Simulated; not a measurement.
A relaxation computed with an electronic-structure code, from input to last step.

```yaml
crystal:
  lattice:
    - [0.0, 2.4460614483, -2.4460614483]
    - [-4.8921228965, 0.0, 0.0]
    - [2.4460614483, 2.4460614483, 4.8921228965]
  atoms:
    - { symbol: Ti, position: [0.3333333333, 0.3333333333, 0.6666666667] }
    - { symbol: Zr, position: [0.0, 0.0, 0.0] }
    - { symbol: Ti, position: [0.6666666667, 0.6666666667, 0.3333333333] }
    - { symbol: O, position: [0.1666666667, 0.9166666667, 0.3333333333] }
    - { symbol: O, position: [0.8333333333, 0.5833333333, 0.6666666667] }
    - { symbol: O, position: [0.5, 0.25, 0.0] }
    - { symbol: O, position: [0.5, 0.75, 0.0] }
    - { symbol: O, position: [0.1666666667, 0.4166666667, 0.3333333333] }
    - { symbol: O, position: [0.8333333333, 0.0833333333, 0.6666666667] }
basis:
  ecutwfc: 500
kpoints:
  mp_grid: { grid: [8, 8, 8] }
hamiltonian:
  xc: r2scan
scf:
  occupations: { method: gaussian, width: 0.02 }
output:
  forces: true
  stress: true
  eigenvalues: true
relax:
  adjacent_minimum: "off"
  f_tol: 0.015
  max_steps: 60
  cell: { stress_tol: 0.15 }
```

```bash
dft run input.yaml --threads 2 --pin off --max-ram 5120MiB --backend cpu --events-out ev --progress --plain --runs-dir out
```

Level of theory: DFT r2SCAN, scalar-relativistic, plane waves, PAW.

Of 8 frames 7 are shown, positions in Å and forces in eV/Å; the SCF threshold varies from step to step. Steps run on the plane waves of an earlier cell, with a Pulay correction in the pressure. The basis is chosen afresh for the last frame, the zero of the energies, and at times for earlier ones too; energy and pressure step there, also at an unchanged geometry.

```xyz
9
Lattice="0.0000 2.4461 -2.4461 -4.8921 0.0000 0.0000 2.4461 2.4461 4.8921" Properties=species:S:1:pos:R:3:forces:R:3 pbc="T T T" step=1 free_energy_over_end_meV_per_atom=32.89 pressure_GPa=3.11
Ti    0.0000    2.4461    2.4461    0.0000   -0.0674   -0.0674
Zr    0.0000    0.0000    0.0000    0.0000    0.0000    0.0000
Ti   -2.4461    2.4461    0.0000    0.0000    0.0674    0.0674
O    -3.6691    1.2230    1.2230    0.8484    0.9161    0.9161
O    -1.2230    3.6691    1.2230    0.8484   -0.9161   -0.9161
O    -1.2230    1.2230   -1.2230   -1.6580    0.0000    0.0000
O    -3.6691    1.2230   -1.2230    1.6580    0.0000    0.0000
O    -1.2230    1.2230    1.2230   -0.8484    0.9161    0.9161
O     1.2230    3.6691    1.2230   -0.8484   -0.9161   -0.9161
9
Lattice="0.0000 2.4570 -2.4570 -4.9040 0.0000 0.0000 2.4520 2.4520 4.9090" Properties=species:S:1:pos:R:3:forces:R:3 pbc="T T T" step=2 free_energy_over_end_meV_per_atom=3.69 pressure_GPa=-1.67
Ti    0.0000    2.4425    2.4425    0.0000   -0.1742   -0.1742
Zr    0.0000    0.0000    0.0000    0.0000    0.0000    0.0000
Ti   -2.4520    2.4665    0.0095    0.0000    0.1742    0.1742
O    -3.6403    1.2619    1.2619   -0.2521    0.0576    0.0576
O    -1.1883    3.6471    1.1901   -0.2521   -0.0576   -0.0576
O    -1.2971    1.2285   -1.2285    0.5198    0.0000    0.0000
O    -3.6070    1.2285   -1.2285   -0.5198    0.0000    0.0000
O    -1.2637    1.2619    1.2619    0.2521    0.0576    0.0576
O     1.1883    3.6471    1.1901    0.2521   -0.0576   -0.0576
9
Lattice="0.0000 2.4541 -2.4541 -4.9157 0.0000 0.0000 2.4579 2.4331 4.8872" Properties=species:S:1:pos:R:3:forces:R:3 pbc="T T T" step=3 free_energy_over_end_meV_per_atom=1.62 pressure_GPa=-0.42
Ti    0.0000    2.4292    2.4292    0.0000   -0.1956   -0.1956
Zr    0.0000    0.0000    0.0000    0.0000    0.0000    0.0000
Ti   -2.4579    2.4580    0.0039    0.0000    0.1956    0.1956
O    -3.6538    1.2575    1.2575   -0.0847    0.0311    0.0311
O    -1.1959    3.6298    1.1756   -0.0847   -0.0311   -0.0311
O    -1.2826    1.2271   -1.2271    0.0465    0.0000    0.0000
O    -3.6332    1.2271   -1.2271   -0.0465    0.0000    0.0000
O    -1.2619    1.2575    1.2575    0.0847    0.0311    0.0311
O     1.1959    3.6298    1.1756    0.0847   -0.0311   -0.0311
9
Lattice="0.0000 2.4638 -2.4638 -4.8950 0.0000 0.0000 2.4475 2.4207 4.8845" Properties=species:S:1:pos:R:3:forces:R:3 pbc="T T T" step=4 free_energy_over_end_meV_per_atom=0.49 pressure_GPa=0.30
Ti    0.0000    2.4159    2.4159    0.0000   -0.1279   -0.1279
Zr    0.0000    0.0000    0.0000    0.0000    0.0000    0.0000
Ti   -2.4475    2.4685    0.0048    0.0000    0.1279    0.1279
O    -3.6415    1.2587    1.2587    0.0031    0.0066    0.0066
O    -1.1940    3.6257    1.1620    0.0031   -0.0066   -0.0066
O    -1.2708    1.2319   -1.2319   -0.0550    0.0000    0.0000
O    -3.6242    1.2319   -1.2319    0.0550    0.0000    0.0000
O    -1.2535    1.2587    1.2587   -0.0031    0.0066    0.0066
O     1.1940    3.6257    1.1620   -0.0031   -0.0066   -0.0066
9
Lattice="0.0000 2.4748 -2.4748 -4.9033 0.0000 0.0000 2.4516 2.4032 4.8780" Properties=species:S:1:pos:R:3:forces:R:3 pbc="T T T" step=5 free_energy_over_end_meV_per_atom=0.19 pressure_GPa=-0.33
Ti    0.0000    2.3921    2.3921    0.0000    0.0810    0.0810
Zr    0.0000    0.0000    0.0000    0.0000    0.0000    0.0000
Ti   -2.4516    2.4859    0.0111    0.0000   -0.0810   -0.0810
O    -3.6447    1.2570    1.2570   -0.0251    0.0256    0.0256
O    -1.1931    3.6210    1.1462   -0.0251   -0.0256   -0.0256
O    -1.2711    1.2374   -1.2374   -0.0092    0.0000    0.0000
O    -3.6322    1.2374   -1.2374    0.0092    0.0000    0.0000
O    -1.2586    1.2570    1.2570    0.0251    0.0256    0.0256
O     1.1931    3.6210    1.1462    0.0251   -0.0256   -0.0256
9
Lattice="0.0000 2.4737 -2.4737 -4.8980 0.0000 0.0000 2.4490 2.4032 4.8769" Properties=species:S:1:pos:R:3:forces:R:3 pbc="T T T" step=6 free_energy_over_end_meV_per_atom=0.04 pressure_GPa=0.06
Ti    0.0000    2.3968    2.3968    0.0000    0.0075    0.0075
Zr    0.0000    0.0000    0.0000    0.0000    0.0000    0.0000
Ti   -2.4490    2.4801    0.0064    0.0000   -0.0075   -0.0075
O    -3.6422    1.2574    1.2574    0.0035   -0.0046   -0.0046
O    -1.1932    3.6195    1.1458    0.0035    0.0046    0.0046
O    -1.2705    1.2369   -1.2369   -0.0016    0.0000    0.0000
O    -3.6275    1.2369   -1.2369    0.0016    0.0000    0.0000
O    -1.2558    1.2574    1.2574   -0.0035   -0.0046   -0.0046
O     1.1932    3.6195    1.1458   -0.0035    0.0046    0.0046
9
Lattice="0.0000 2.4763 -2.4763 -4.8985 0.0000 0.0000 2.4492 2.3987 4.8750" Properties=species:S:1:pos:R:3:forces:R:3 pbc="T T T" step=8 free_energy_over_end_meV_per_atom=0.00 pressure_GPa=-0.01
Ti    0.0000    2.3954    2.3954    0.0000    0.0003    0.0003
Zr    0.0000    0.0000    0.0000    0.0000    0.0000    0.0000
Ti   -2.4492    2.4796    0.0033    0.0000   -0.0003   -0.0003
O    -3.6419    1.2562    1.2562    0.0012   -0.0008   -0.0008
O    -1.1927    3.6188    1.1425    0.0012    0.0008    0.0008
O    -1.2701    1.2382   -1.2382   -0.0006    0.0000    0.0000
O    -3.6283    1.2382   -1.2382    0.0006    0.0000    0.0000
O    -1.2565    1.2562    1.2562   -0.0012   -0.0008   -0.0008
O     1.1927    3.6188    1.1425   -0.0012    0.0008    0.0008
```

Time: 2.4 min on 2 threads of Intel(R) Xeon(R) Platinum 8375C CPU @ 2.90GHz (Ice Lake) (shared host), peak memory 0.87 GiB.